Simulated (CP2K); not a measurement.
A run of CP2K 2026.2 is set up as follows.

Contents of cuo_scf.inp:

```
&GLOBAL
  PROJECT cuo_scf
  RUN_TYPE ENERGY_FORCE
  PRINT_LEVEL LOW
&END GLOBAL
&FORCE_EVAL
  METHOD QS
  STRESS_TENSOR ANALYTICAL
  &DFT
    BASIS_SET_FILE_NAME BASIS_MOLOPT_UZH
    POTENTIAL_FILE_NAME POTENTIAL_UZH
    &MGRID
      CUTOFF 850
      REL_CUTOFF 60
      NGRIDS 5
    &END MGRID
    &QS
      METHOD GPW
      EPS_DEFAULT 1.0E-9
    &END QS
    &KPOINTS
      SCHEME MONKHORST-PACK 7 4 4
      GAMMA_CENTERED T
      SYMMETRY T
      SYMMETRY_BACKEND SPGLIB
    &END KPOINTS
    &SCF
      SCF_GUESS ATOMIC
      EPS_SCF 1.0E-6
      MAX_SCF 100
      ADDED_MOS 34
      CHOLESKY OFF
      EPS_EIGVAL 1.0E-7
      &DIAGONALIZATION ON
        ALGORITHM STANDARD
      &END DIAGONALIZATION
      &MIXING ON
        METHOD BROYDEN_MIXING
        ALPHA 0.4
        BETA 1.5
        NBUFFER 8
      &END MIXING
      &SMEAR ON
        METHOD FERMI_DIRAC
        ELECTRONIC_TEMPERATURE [K] 580.226
      &END SMEAR
    &END SCF
    &XC
      &XC_FUNCTIONAL
        &MGGA_X_TASK
        &END MGGA_X_TASK
        &LDA_C_PW
        &END LDA_C_PW
      &END XC_FUNCTIONAL
    &END XC
    &PRINT
      &KPOINTS ON
      &END KPOINTS
      &MULLIKEN ON
      &END MULLIKEN
      &MO ON
        ENERGIES T
        OCCUPATION_NUMBERS T
        &EACH
          QS_SCF 0
        &END EACH
        ADD_LAST NUMERIC
      &END MO
    &END PRINT
  &END DFT
  &SUBSYS
    &CELL
      A 2.9004842893 0.0000000000 0.0000000000
      B -0.1948195269 5.5405928285 0.0000000000
      C -1.1382173865 -2.2562583277 5.0452898997
      PERIODIC XYZ
    &END CELL
    &COORD
      Cu  0.4149448809 4.6444639176 1.4658675081
      Cu  1.1525024950 -1.3601294168 3.5794223916
      Cu  0.0557631048 1.3489560363 3.4491939237
      Cu  1.5116842711 1.9353784645 1.5960959760
      O   1.0623820072 3.8966381599 0.0499476132
      O   0.2966469363 2.9061680166 3.3223241557
      O   0.5010313614 1.7633939346 0.3704452647
      O   2.4130518334 0.2587272182 1.3025728661
    &END COORD
    &KIND Cu
      BASIS_SET DZVP-MOLOPT-PBE-GTH-q11
      POTENTIAL GTH-PBE-q11
    &END KIND
    &KIND O
      BASIS_SET DZVP-MOLOPT-PBE-GTH-q6
      POTENTIAL GTH-PBE-q6
    &END KIND
    &PRINT
      &ATOMIC_COORDINATES ON
      &END ATOMIC_COORDINATES
      &CELL ON
      &END CELL
      &SYMMETRY ON
      &END SYMMETRY
    &END PRINT
  &END SUBSYS
  &PRINT
    &FORCES ON
    &END FORCES
    &STRESS_TENSOR ON
    &END STRESS_TENSOR
  &END PRINT
&END FORCE_EVAL
```

Potentials or basis: POTENTIAL_UZH Cu GTH-PBE-q11, O GTH-PBE-q6; DZVP-MOLOPT-PBE-GTH basis.

Launch:

```sh
$ OMP_NUM_THREADS=1 mpirun -n 2 cp2k.psmp -i cuo_scf.inp -o cuo_scf.out
```

Question: Predict the largest force.

Answer: 15.598 eV/Å.

Question: What does it give for the Mulliken charges?

Answer: Cu +0.60, +0.49, +0.43, +0.64; O -0.57, -0.46, -0.58, -0.55 e.

Question: Predict the pressure.

Answer: 52.0 GPa.

Stress tensor (GPa, compression positive):
```
38.47 16.59  7.07
16.59 85.90 -1.45
 7.07 -1.45 31.77
```

Caveat: the potentials were made for another functional, which shifts forces and pressure; the pressure on the cell as given is tens of GPa; the basis of atomic orbitals isn't converged, which shifts pressures, moduli and gaps; the run has no spin polarisation.

The TASK single point behind this (8 atoms in its input) took 6.5 min of wall time on 2 MPI ranks of Arm Neoverse V2. The host was shared, so the time is rough.
